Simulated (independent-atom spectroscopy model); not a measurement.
**Neutron scattering length density of TlSbTe₂**

Material: TlSbTe₂, density 7.329 g/cm³ (from a cell in the Crystallography Open Database). Calculated from tabulated bound coherent scattering lengths (real part) and cross sections, with absorption scaled as 1/v; nuclear scattering only.

Wavelength 1.798 Å.

```
Scattering length density                                : 1.95 × 10⁻⁶ Å⁻²
Critical q                                               : 0.00990 Å⁻¹
Absorption coefficient                                   : 0.135 cm⁻¹
Incoherent coefficient                                   : 0.00296 cm⁻¹
N × coherent cross section (no crystal structure)        : 0.167 cm⁻¹
1/e length, absorption and incoherent                    : 72.7 mm
X-ray scattering length density at Cu Kα (rₑNΣf₁, Henke) : 49.6 × 10⁻⁶ Å⁻²
```
